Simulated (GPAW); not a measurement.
# CoPd (R-3m) in GPAW: equation of state

Aim: energy against volume of CoPd in PBEsol, for its equilibrium volume and stiffness.

All numbers are computed with GPAW 26.7.0; they aren't measurements. Logs are shortened: lines on timing, memory, paths and dates and some standing lists are left out, and cuts for length are marked. The log counts tension as positive stress, the text compression.

**1. The crystal as given**

Symmetry: R-3m, No. 166, trigonal system. The conventional cell has a = 2.692 Å, b = 2.692 Å, c = 12.882 Å, α = 90.00°, β = 90.00°, γ = 120.00°. Around Pd (site symmetry -3m) lie 6 Co at 2.65 Å and 6 Pd at 2.69 Å. Co (site symmetry -3m) is surrounded by 6 Pd at 2.65 Å and 6 Co at 2.69 Å.

The cell comes from a database or a generator and needn't be the stable form of this composition.

**2. Equation of state, PBEsol, collinear spin, ferromagnetic start**

run.py

```python
from ase import Atoms
from ase.eos import EquationOfState
from ase.io import Trajectory
from ase.units import GPa
from ase.parallel import parprint
from gpaw import GPAW, PW, setup_paths

setup_paths.insert(0, '.')

atoms = Atoms(['Pd', 'Co'],
              cell=[[1.3459330638, 0.7770748167, 4.2939193827],
                    [-1.3459330638, 0.7770748167, 4.2939193827],
                    [0.0, -1.5541496334, 4.2939193827]],
              scaled_positions=[[0.5, 0.5, 0.5],
                                [0.0, 0.0, 0.0]],
              pbc=True)
atoms.set_initial_magnetic_moments([0.0, 2.0])

traj = Trajectory('eos.traj', 'w')
volumes, energies = [], []
for x in [0.94, 0.96, 0.98, 1.0, 1.02, 1.04, 1.06]:
    a = atoms.copy()
    a.set_cell(atoms.cell * x**(1 / 3), scale_atoms=True)
    calc = GPAW(mode=PW(600),
                xc='PBEsol',
                kpts={'size': (11, 11, 11), 'gamma': True},
                occupations={'name': 'fermi-dirac', 'width': 0.05},
                nbands=25,
                convergence={'density': 1e-05, 'energy': 1e-05},
                maxiter=150,
                txt=f'eos-{x:.2f}.txt')
    a.calc = calc
    energies.append(a.get_potential_energy(force_consistent=True))
    volumes.append(a.get_volume())
    p = -a.get_stress()[:3].mean() / GPa
    calc.write(f'eos-{x:.2f}.gpw')
    traj.write(a)
    parprint(f'{x:.2f} {volumes[-1]:10.4f} A^3 {energies[-1]:14.6f} eV {p:9.3f} GPa', flush=True)

v0, e0, B = EquationOfState(volumes, energies, eos='birchmurnaghan').fit()
parprint(f'V0 = {v0:.4f} A^3, E0 = {e0:.6f} eV, B0 = {B / GPa:.2f} GPa')
```

Potentials or basis: PAW data sets generated in the run's folder for this functional, pw.

The run is started by

```console
gpaw-setup -f PBEsol Co Pd
OMP_NUM_THREADS=1 mpirun -n 4 gpaw python run.py
```

Log:

```text
__  _  _
 | _ |_)|_||  |
 |__||  | ||/\| - 26.7.0

Input parameters:
  mode=PW(ecut=600.0),
  convergence={'density': 1e-05, 'energy': 1e-05},
  kpts=MonkhorstPack(size=(11, 11, 11), gamma=True),
  maxiter=150,
  nbands=25,
  occupations=Occupations(name='fermi-dirac', width=0.05),
  xc=XC(name='PBEsol')

Diagonalizing LCAO Hamiltonian
Converting LCAO to pw mode

       Pd

       Co

Atoms  # Å, Bohr magnetons
|   | symbol |         x |        y |        z |    initial magnetic moments |
|---|--------|-----------|----------|----------|-----------------------------|
| 0 |     Pd | -0.000000 | 0.000000 | 6.309396 | ( 0.0000,  0.0000,  0.0000) |
| 1 |     Co |  0.000000 | 0.000000 | 0.000000 | ( 0.0000,  0.0000,  2.0000) |

Unit cell  # Å
| periodic |         x |         y |        z |  lengths |    angles |
|----------|-----------|-----------|----------|----------|-----------|
|      yes |  1.318457 |  0.761212 | 4.206264 | 4.473302 | 34.283798 |
|      yes | -1.318457 |  0.761212 | 4.206264 | 4.473302 | 34.283798 |
|      yes |  0.000000 | -1.522423 | 4.206264 | 4.473302 | 34.283798 |

Number of symmetries: 12
Symmetry operations  # r_c * U_cc + t_c -> r_c
|    | kind |            matrix            |
|----|------|------------------------------|
|  0 |  E   |  1, 0, 0,  0, 1, 0,  0, 0, 1 |
|  1 |  σ   |  1, 0, 0,  0, 0, 1,  0, 1, 0 |
|  2 |  σ   |  0, 1, 0,  1, 0, 0,  0, 0, 1 |
|  3 |  C3  |  0, 1, 0,  0, 0, 1,  1, 0, 0 |
|  4 |  C3  |  0, 0, 1,  1, 0, 0,  0, 1, 0 |
|  5 |  σ   |  0, 0, 1,  0, 1, 0,  1, 0, 0 |
|  6 |  C2  |  0, 0,-1,  0,-1, 0, -1, 0, 0 |
|  7 |  S6  |  0, 0,-1, -1, 0, 0,  0,-1, 0 |
|  8 |  S6  |  0,-1, 0,  0, 0,-1, -1, 0, 0 |
|  9 |  C2  |  0,-1, 0, -1, 0, 0,  0, 0,-1 |
| 10 |  C2  | -1, 0, 0,  0, 0,-1,  0,-1, 0 |
| 11 |  i   | -1, 0, 0,  0,-1, 0,  0, 0,-1 |

BZ-sampling:
  Number of BZ points: 1331
  Number of IBZ points: 146

  Monkhorst-Pack size: [11, 11, 11]
  Monkhorst-Pack shift: [0, 0, 0]

K-points  # in reciprocal-cell coordinates
|     |                                coordinates |     weight |
|-----|--------------------------------------------|------------|
|   0 | (  0.00000000,   0.00000000,   0.00000000) | 0.00075131 |
|   1 | (  0.09090909,   0.00000000,  -0.09090909) | 0.00450789 |
|   2 | (  0.09090909,   0.00000000,   0.00000000) | 0.00450789 |
|   3 | (  0.09090909,   0.09090909,  -0.09090909) | 0.00450789 |
|   4 | (  0.09090909,   0.09090909,   0.00000000) | 0.00450789 |
|   5 | (  0.09090909,   0.09090909,   0.09090909) | 0.00150263 |
|   6 | (  0.18181818,  -0.09090909,  -0.09090909) | 0.00450789 |
|   7 | (  0.18181818,   0.00000000,  -0.18181818) | 0.00450789 |
|   8 | (  0.18181818,   0.00000000,  -0.09090909) | 0.00901578 |
|   9 | (  0.18181818,   0.00000000,   0.00000000) | 0.00450789 |
| ... |                                            |            |
| 145 | (  0.45454545,   0.45454545,   0.45454545) | 0.00150263 |

Plane wave coefficients: 860
Cutoff: 600.0 eV

Spin-components: 2 (collinear spins)
Bands:           25
Projectors:      12
Spin-degeneracy: 1
Datatype:        complex128

Parallelization:
  kpt:    4
  domain: 1
  band:   1

Density:
  Valence electrons: 25.0
  Components: 2
  Grid points: [27 27 27]
  Charge: 0.0  # |e|

Potential:
  Grid points: [27 27 27]

species:
  Pd:
    name:    Palladium
    Z:       46.0
    valence: 16
    core:    30
    charge:  0.0  # [|e|]
    compensation charges:
      type: gauss
      rc: 0.38  # [Å]
      lmax: 2
    cutoffs:
      filter: 2.38  # [Å]
      core: 2.28  # [Å]
    projectors
    | kind |    occ | energy [eV] | rcut [Å] |
    |------|--------|-------------|----------|
    |   5s |  0.000 |      -3.290 |    1.228 |
    |   4p |  6.000 |     -51.151 |    1.360 |
    |   5p |  0.000 |      -0.235 |    1.360 |
    |   4d | 10.000 |      -4.049 |    1.228 |
    |    s |        |      23.922 |    1.228 |
    |    d |        |      23.162 |    1.228 |

    Using partial waves for Pd as LCAO basis

  Co:
    name:    Cobalt
    Z:       27.0
    valence: 9
    core:    18
    charge:  0.0  # [|e|]
    compensation charges:
      type: gauss
      rc: 0.32  # [Å]
      lmax: 2
    cutoffs:
      filter: 1.87  # [Å]
      core: 2.55  # [Å]
    projectors
    | kind |    occ | energy [eV] | rcut [Å] |
    |------|--------|-------------|----------|
    |   4s |  2.000 |      -5.488 |    1.005 |
    |   4p |  0.000 |      -1.248 |    1.058 |
    |   3d |  7.000 |      -8.230 |    1.005 |
    |    s |        |      21.723 |    1.005 |
    |    p |        |      25.963 |    1.058 |
    |    d |        |      18.981 |    1.005 |

    Using partial waves for Co as LCAO basis

Reference energy: -175029.460677  # eV

eigensolver:
  PPCG
  Converge bands: occupied
  niter=2

density mixing:
  MSR1-Mixer
  Pratt-step length: 0.05
  Maximum mixing coefficient: 0.75
  Old densities: 10
  SVD Regularization: 0.005
  Good broyden scale: 1.0
  Trust region scale: 1.0
  Backstep threshold: 4.0
  History deletion threshold: 6.0
  Fourier metric: weight=20.0, sigma=0.015

occupation numbers:
  Fermi-Dirac:
    width: 0.0500  # eV

poisson solver:
  ecut: 4800.0  # eV

xc functional:
  name: PBEsol with 2 nearest neighbor stencil

convergence criteria:
- Maximum integral of absolute [dens]ity change: 1e-05 electrons / valence electron
- Maximum [total energy] change in last 3 cyles: 1e-05 eV / valence electron
- Maximum integral of absolute [eigenst]ate change: 4e-08 eV^2 / valence electron
maximum number of iterations: 150

SCF iterations
|iter     | |      energy | eigst |  dens |  magmom |
|---------|-|-------------|-------|-------|---------|
|iter:   1| |  -23.225133 | +0.12 |       |  +2.0018|
|iter:   2| |  -15.037605 | -1.51 | -0.49 |  +1.9157|
|iter:   3| |  -13.853912 | -1.81 | -0.79 |  +1.8783|
|iter:   4| |  -13.739196 | -1.99 | -1.10 |  +1.9307|
|iter:   5| |  -13.355333 | -2.30 | -1.02 |  +1.9490|
|iter:   6| |  -13.351647 | -3.60 | -1.58 |  +1.9865|
|iter:   7| |  -13.350932 | -3.20 | -1.62 |  +2.0753|
|iter:   8| |  -13.356026 | -3.82 | -2.01 |  +2.1345|
|iter:   9| |  -13.356478 | -4.62 | -2.29 |  +2.1547|
|iter:  10| |  -13.356270 | -5.60 | -2.70 |  +2.1588|
|iter:  11| |  -13.356237c| -6.37 | -3.18 |  +2.1621|
|iter:  12| |  -13.356236c| -7.10 | -3.73 |  +2.1654|
|iter:  13| |  -13.356239c| -7.97c| -3.93 |  +2.1649|
|iter:  14| |  -13.356239c| -8.58c| -4.73 |  +2.1646|
|iter:  15| |  -13.356239c| -8.81c| -5.05c|  +2.1646|

Converged in 15 steps
Energy contributions relative to reference atoms: (reference = -175029.460677)

Energy contributions:
  Kinetic:           7.488197
  Coulomb:         -10.037687
  Zero:             -0.194295
  External:          0.000000
  Xc:              -10.604636
  Entropy:          -0.015637
  Spinorbit:         0.000000
  ----------------------------
  Free energy:     -13.364058
  Extrapolated:    -13.356239

dipole moment: (0.000000, 0.000000, -34.058626)  # |e|*Ang

Total magnetic moment: (0.000000, 0.000000, 2.164580)

Local magnetic moments
|        x |        y |        z |
|----------|----------|----------|
| 0.000000 | 0.000000 | 0.309403 |  # Pd   0
| 0.000000 | 0.000000 | 1.906391 |  # Co   1

Fermi level: 10.402
Eigenvalues  # (at kpt = [0.000, 0.000, 0.000])
| band index |      eig [eV] | occ [0-1] |      eig [eV] | occ [0-1] |
|------------|---------------|-----------|---------------|-----------|
|          0 |       -40.309 |     1.000 |       -39.988 |     1.000 |
|        ... |               |           |               |           |
|          5 |         6.738 |     1.000 |         7.074 |     1.000 |
|          6 |         6.738 |     1.000 |         7.074 |     1.000 |
|          7 |         7.426 |     1.000 |         8.421 |     1.000 |
|          8 |         7.426 |     1.000 |         8.421 |     1.000 |
|          9 |         7.481 |     1.000 |         8.868 |     1.000 |
|         10 |         8.631 |     1.000 |        10.160 |     0.992 |
[... 8 lines left out ...]
|         19 |        31.796 |     0.000 |        32.130 |     0.000 |
|         20 |        35.560 |     0.000 |        35.478 |     0.000 |
|        ... |               |           |               |           |
|         24 |        36.017 |     0.000 |        36.352 |     0.000 |

No gap
No difference between direct/indirect transitions

Stress tensor  # eV/Ang^3
|         x |         y |         z |
|-----------|-----------|-----------|
| -0.008538 |  0.000000 |  0.000000 |
|  0.000000 | -0.008538 | -0.000000 |
|  0.000000 | -0.000000 | -0.018450 |

# Writing to eos-0.94.gpw (mode='')
```

It took 12 min on 4 MPI ranks of Arm Neoverse V2, shared host; peak memory 0.44 GiB.

Results:

```yaml
Equilibrium_volume: 12.81 Å³/atom
Bulk_modulus_at_fixed_shape_and_positions: 215 GPa
Pressure_derivative_of_the_bulk_modulus: 5.1
```

Energy against volume, from the lowest point:
| volume (Å³/atom) | energy (meV/atom) |
| --- | --- |
| 12.665 | 0.35 |
| 12.934 | 0.00 |
| 13.203 | 6.81 |
| 13.473 | 19.93 |
| 13.742 | 38.58 |
| 14.012 | 62.10 |
| 14.281 | 89.86 |

Caveat: the cell was scaled at fixed shape and fractional positions, which overstates the stiffness of a crystal with free parameters, most of all of layers and chains; the program warned that so skewed a cell can give wrong results.
